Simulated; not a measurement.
## LaNiO3

Computed with an electronic-structure code (plane waves, PAW, 420 eV cutoff): PBE, scalar-relativistic, collinear spin, Γ-centred 6×6×6 mesh, 0.05 eV Gaussian smearing; PAW files: the program's generated set soft_2.

```
La Ni O
1.0
     2.75203    1.58888    4.36956
    -2.75203    1.58888    4.36956
     0.00000   -3.17777    4.36956
La Ni O
2 2 6
Direct
  0.25000 0.25000 0.25000
  0.75000 0.75000 0.75000
  0.00000 0.00000 0.00000
  0.50000 0.50000 0.50000
  0.80709 0.69291 0.25000
  0.25000 0.80709 0.69291
  0.69291 0.25000 0.80709
  0.19291 0.30709 0.75000
  0.75000 0.19291 0.30709
  0.30709 0.75000 0.19291
```

The chain of runs began from a cell as deposited in COD, expanded in volume.

Magnetic state: ferromagnetic, site spin moments Ni 0.36 μB.

Cell and atoms are those of this level's equilibrium.

Path: Γ–T–H2 | H0–L–Γ–S0 | S2–F–Γ, with Γ = (0.000, 0.000, 0.000), T = (0.500, 0.500, 0.500), H2 = (0.745, 0.255, 0.500), H0 = (0.500, -0.255, 0.255), L = (0.500, 0.000, 0.000), S0 = (0.377, -0.377, 0.000), S2 = (0.623, 0.000, 0.377), F = (0.500, 0.000, 0.500) in reciprocal vectors of the calculation's cell.

Task: Is it a metal or an insulator, and if it has a gap, where are the band edges on this path?

Result: A metal: bands cross the Fermi level.

Bands as a text map, energy in eV from the Fermi level (dashes), each leg drawn with the same width, + spin up, o spin down, # both:
```
  5.57 | ##  ##       ##### ##   #  #  ######+## 
  5.14 |##  #              ###### ##         # ##
  4.71 |####                #######           ###
  4.29 |#########################################
  3.86 |#########################################
  3.43 |###                 #######           ###
  3.00 |                                         
  2.57 |oo                   ooooo      ooooooooo
  2.14 |++o                 o++++#o  ooo+++++++#+
  1.71 |  +o    ooooooo    o+    +#oo+++      o  
  1.29 |   +o oo+++++++oooo+      +##ooooo    +  
  0.86 |    +o#+       ####       o#+++++ oooo   
  0.43 |   oo++oo     o++++o      ++o    +++#+o  
  0.00 |ooo-+--+-ooooo+----+oooooooo#ooooooo++#oo
 -0.43 |####o   +#####oo   o################o####
 -0.86 |o#+#################+##o################o
 -1.29 |####+ ++++++++++++####################+##
 -1.71 |####    o###################++++#########
 -2.14 |#########oooo############################
 -2.57 |####+ ##+++++ #######+##############+ ###
 -3.00 |  ##    ######      +#  +#+######## #### 
 -3.43 |   #o  o#+   +#    ##    +# ##########+  
 -3.86 |o   ################  oooo##########o   o
 -4.29 |#######o       o############+############
 -4.71 |#####oo#########oo#######################
 -5.14 |oo##++++######+++++##oooo##+####ooooo###o
 -5.57 |++  #              # +++++#    +######+++
 -6.00 |    ###############        #######+++    
        Γ    T    HH     L     Γ     SS    F    Γ
```

Scalar-relativistic only: spin–orbit splittings of the heavy atoms' levels are missing. The run wasn't fully tested for a lower electronic state. Site moments are of spin, integrated over atomic spheres. Compounds of this kind are often insulators, so the metal found may come from the functional, which lacks a U or exact exchange, or from the structure.

Cost: the run behind this (10 atoms in its input, 2 SCF iterations) took 40 s of wall time on 4 threads of Arm Neoverse V2, with a peak memory of 1.2 GiB. Launch command: `dft run input.yaml --threads 4 --pin off --max-ram 8192MiB --backend cpu --events-out ev --progress --plain --runs-dir out`. The host was shared, so the time is rough. The program was a development build.
